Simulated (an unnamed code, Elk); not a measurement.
# Au: Fourier components of the all-electron density

```
CELL_PARAMETERS angstrom
2.90000 0.00000 0.00000
-1.45000 2.51147 0.00000
0.00000 0.00000 4.88000
ATOMIC_POSITIONS crystal
Au 0.33333 0.66667 0.75000
Au 0.66667 0.33333 0.25000
```

Atoms are numbered in the order listed.

Conventional cell: a = 2.900 Å, b = 2.900 Å, c = 4.880 Å, α = 90.00°, β = 90.00°, γ = 120.00°. Au (atom 1) has 12 Au at 2.90 to 2.96 Å as nearest neighbours.

The cell is COD entry 1545302, as deposited and not checked against the literature; nothing was relaxed.

No spin–orbit coupling, which matters for the heavy atoms here.

The calculation used DFT, PBE, all-electron APW+lo, Dirac cores, scalar-relativistic bands (Elk 11.2.3 with local patches).

Settings: a Γ-centred 11×11×6 k mesh, Fermi–Dirac smearing of 0.0816 eV, R·Kmax = 8 on the mean sphere radius, lmax = 10, no spin polarisation; the unnamed code's LAPW agrees with Elk's plain run of this crystal in finding no gap (where the two part, Elk's levels and gaps are left out).

|F| is in electrons for the cell listed above (2 atoms), for atoms at rest (no thermal factor, no anomalous dispersion); h k l refer to that cell's reciprocal vectors, one member of each set of equal d and |F|.

| h k l | count | d (Å) | sin θ/λ (1/Å) | F modulus (e) |
| --- | --- | --- | --- | --- |
| 0 0 1 | 2 | 4.8800 | 0.102 | 0.00 |
| 1 -1 0 | 6 | 2.5115 | 0.199 | ? |
| 0 0 2 | 2 | 2.4400 | 0.205 | 133.32 |
| 1 -1 -1 | 12 | 2.2331 | 0.224 | 112.79 |
| 1 -1 -2 | 12 | 1.7501 | 0.286 | 60.35 |
| 0 0 3 | 2 | 1.6267 | 0.307 | ? |
| 2 -1 0 | 6 | 1.4500 | 0.345 | 112.36 |
| 1 -2 -1 | 12 | 1.3899 | 0.360 | 0.00 |
| 0 1 3 | 12 | 1.3653 | 0.366 | 94.84 |
| 2 -2 0 | 6 | 1.2557 | 0.398 | 52.71 |
| 2 -1 2 | 12 | 1.2465 | 0.401 | ? |
| 0 0 4 | 2 | 1.2200 | 0.410 | 104.00 |
| 2 0 -1 | 12 | 1.2161 | 0.411 | 89.95 |
| 2 0 -2 | 12 | 1.1165 | 0.448 | 49.79 |
| 1 -1 4 | 12 | 1.0974 | 0.456 | 49.33 |
| 2 -1 -3 | 12 | 1.0824 | 0.462 | 0.00 |
| 2 -2 3 | 12 | 0.9940 | 0.503 | 81.06 |
| 0 0 5 | 2 | 0.9760 | 0.512 | 0.00 |
| 1 2 0 | 12 | 0.9492 | 0.527 | 45.59 |
| 1 -2 4 | 12 | 0.9335 | 0.536 | 90.32 |

**Question.** Fill in the row 1 -1 0.

**Answer.** |F| = 67.14 e.

**Question.** Fill in the row 2 -1 2.

**Answer.** |F| = 105.10 e.

**Question.** Fill in the row 0 0 3.

**Answer.** |F| = 0.00 e.

**Question.** What is F(000)?

**Answer.** The number of electrons in the cell, 158.

Wall times with 2 atoms in the input: unnamed code, 69 s, on one thread (processor not recorded). The unnamed code was a development build.
